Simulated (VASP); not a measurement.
# HfS₂, response to an epitaxial strain: which settings are enough?

HfS₂, P-3m1 (no. 164), 3 atoms in the cell. PBE with D3(BJ), relaxations at fixed in-plane lattice; PAW potentials Hf_pv, S (PBE set). VASP 6.6.1.

Wanted: D ln c / d ln a, c relaxed at each in-plane lattice within 0.03 d ln c / d ln a; biaxial modulus within 3 %.

The series start from Cutoff ENCUT (eV): 350; k mesh: 5 × 5 × 3; Largest in-plane strain: 0.02; EDIFFG: -0.002. Each series keeps the choices made before it, and each single choice may use up half of a tolerance. Times cover all steps of a run.

## Cutoff ENCUT (eV)

| Cutoff ENCUT (eV) | D ln c / d ln a, c relaxed at each in-plane lattice (d ln c / d ln a) | Biaxial modulus (GPa) |
|---|---|---|
| 250 | -0.438 | 179.4 |
| 300 | -0.400 | 174.4 |
| 350 | -0.388 | 173.9 |
| 400 | -0.398 | 174 |
| 450 (reference) | -0.396 | 174 |

Chosen: 300, the loosest value from which every tighter one stays within half of the tolerance.

## k mesh

| k mesh | D ln c / d ln a, c relaxed at each in-plane lattice (d ln c / d ln a) | Biaxial modulus (GPa) |
|---|---|---|
| 3 × 3 × 2 | -0.388 | 177.7 |
| 4 × 4 × 2 | -0.421 | 176.9 |
| 5 × 5 × 3 | -0.400 | 174.4 |
| 7 × 7 × 4 | -0.385 | 173.1 |
| 10 × 10 × 5 (reference) | -0.384 | 171.8 |

Chosen: 7 × 7 × 4.

## Largest in-plane strain

| Largest in-plane strain | D ln c / d ln a, c relaxed at each in-plane lattice (d ln c / d ln a) | Biaxial modulus (GPa) |
|---|---|---|
| 0.03 | -0.389 | 173.8 |
| 0.02 | -0.385 | 173.1 |
| 0.01 | -0.383 | 172.4 |
| 0.005 (reference) | -0.386 | 172.4 |

Chosen: 0.03.

## EDIFFG

| EDIFFG | D ln c / d ln a, c relaxed at each in-plane lattice (d ln c / d ln a) | Biaxial modulus (GPa) | Time (s) |
|---|---|---|---|
| -0.05 | -0.640 | 175.6 | 73 |
| -0.02 | -0.360 | 174.9 | 102 |
| -0.01 | -0.367 | 174.4 | 109 |
| -0.005 | -0.388 | 174.1 | 114 |
| -0.002 | -0.389 | 173.8 | 138 |
| -0.0005 (reference) | -0.393 | 173.8 | 161 |

Chosen: -0.005.

## All choices together

| Input | D ln c / d ln a, c relaxed at each in-plane lattice (d ln c / d ln a) | Biaxial modulus (GPa) |
|---|---|---|
| only the atoms relax, so c stays (naive) | 0.000 | 177.2 |
| chosen settings | -0.388 | 174.1 |
| reference settings throughout | -0.384 | 170.9 |

The tolerance is met.

## The input

INCAR.step1:
```
  PREC = Accurate
  ENCUT = 300
  EDIFF = 1E-8
  ISMEAR = 0
  SIGMA = 0.05
  LREAL = False
  LASPH = True
  NELM = 100
  ALGO = Normal
  LWAVE = False
  LCHARG = False
  GGA = PE
  IVDW = 12
  IBRION = 2
  NSW = 60
  ISIF = 3
  EDIFFG = -0.002
  POTIM = 0.5
  KPAR = 4
```

INCAR.step2, as INCAR.step1 but for:
```
- EDIFFG = -0.002
+ EDIFFG = -0.005
+ LATTICE_CONSTRAINTS = .FALSE. .FALSE. .TRUE.
```

KPOINTS:
```
Automatic mesh
0
Gamma
  7 7 4
  0 0 0
```

POSCAR.step1:
```
HfS2
1.0
    3.6396641800      0.0000000000      0.0000000000
   -1.8198320900      3.1520416400      0.0000000000
    0.0000000000      0.0000000000      6.0555624700
Hf S
1 2
Direct
    0.0000000000      0.0000000000      0.0000000000
    0.3333333300      0.6666666700      0.2360479500
    0.6666666700      0.3333333300      0.7639520500
```

POSCAR.step2:
```
HfS2
1.0
    3.5970580325      0.0000000000      0.0000000000
   -1.7985290163      3.1151436340      0.0000000000
    0.0000000000      0.0000000000      5.7418997963
Hf S
1 2
Direct
    0.0000000000      0.0000000000      0.0000000000
    0.3333333300      0.6666666700      0.2532817638
    0.6666666700      0.3333333300      0.7467182362
```

POSCAR.step4:
```
HfS2
1.0
    3.4891462915      0.0000000000      0.0000000000
   -1.7445731458      3.0216893249      0.0000000000
    0.0000000000      0.0000000000      5.7418997963
Hf S
1 2
Direct
    0.0000000000      0.0000000000      0.0000000000
    0.3333333300      0.6666666700      0.2532817638
    0.6666666700      0.3333333300      0.7467182362
```

POSCAR.step6:
```
HfS2
1.0
    3.5431021620      0.0000000000      0.0000000000
   -1.7715510810      3.0684164795      0.0000000000
    0.0000000000      0.0000000000      5.7418997963
Hf S
1 2
Direct
    0.0000000000      0.0000000000      0.0000000000
    0.3333333300      0.6666666700      0.2532817638
    0.6666666700      0.3333333300      0.7467182362
```

POSCAR.step8:
```
HfS2
1.0
    3.6510139030      0.0000000000      0.0000000000
   -1.8255069515      3.1618707885      0.0000000000
    0.0000000000      0.0000000000      5.7418997963
Hf S
1 2
Direct
    0.0000000000      0.0000000000      0.0000000000
    0.3333333300      0.6666666700      0.2532817638
    0.6666666700      0.3333333300      0.7467182362
```

POSCAR.step10:
```
HfS2
1.0
    3.7049697735      0.0000000000      0.0000000000
   -1.8524848867      3.2085979430      0.0000000000
    0.0000000000      0.0000000000      5.7418997963
Hf S
1 2
Direct
    0.0000000000      0.0000000000      0.0000000000
    0.3333333300      0.6666666700      0.2532817638
    0.6666666700      0.3333333300      0.7467182362
```

Commands (each step's output is kept before the next begins):
```
cat potpaw_PBE.64/Hf_pv/POTCAR potpaw_PBE.64/S/POTCAR > POTCAR
cp INCAR.step1 INCAR
cp POSCAR.step1 POSCAR
mpirun -np 4 vasp_std > vasp.out
# POSCAR: the relaxed cell with a and b scaled by 1
cp INCAR.step2 INCAR
cp POSCAR.step2 POSCAR
mpirun -np 4 vasp_std > vasp.out
cp CONTCAR POSCAR
mpirun -np 4 vasp_std > vasp.out
# POSCAR: the relaxed cell with a and b scaled by 0.97
cp POSCAR.step4 POSCAR
mpirun -np 4 vasp_std > vasp.out
cp CONTCAR POSCAR
mpirun -np 4 vasp_std > vasp.out
# POSCAR: the relaxed cell with a and b scaled by 0.985
cp POSCAR.step6 POSCAR
mpirun -np 4 vasp_std > vasp.out
cp CONTCAR POSCAR
mpirun -np 4 vasp_std > vasp.out
# POSCAR: the relaxed cell with a and b scaled by 1.015
cp POSCAR.step8 POSCAR
mpirun -np 4 vasp_std > vasp.out
cp CONTCAR POSCAR
mpirun -np 4 vasp_std > vasp.out
# POSCAR: the relaxed cell with a and b scaled by 1.03
cp POSCAR.step10 POSCAR
mpirun -np 4 vasp_std > vasp.out
cp CONTCAR POSCAR
mpirun -np 4 vasp_std > vasp.out
```

The chosen input took VASP 6.6.1 114 s on 4 cores (Intel Xeon 6975P-C (Granite Rapids)), a shared host.

## An input that fails: the whole cell relaxes, so the strain is gone

It runs to its end, but against the unchanged starting input it is off by 0.403 d ln c / d ln a in the D ln c / d ln a, c relaxed at each in-plane lattice, 100 % in the biaxial modulus.

Changes against the starting input:
```
(steps 2 and 3 and 4 and 5 and 6 and 7 and 8 and 9 and 10 and 11)
- LATTICE_CONSTRAINTS = .FALSE. .FALSE. .TRUE.
```
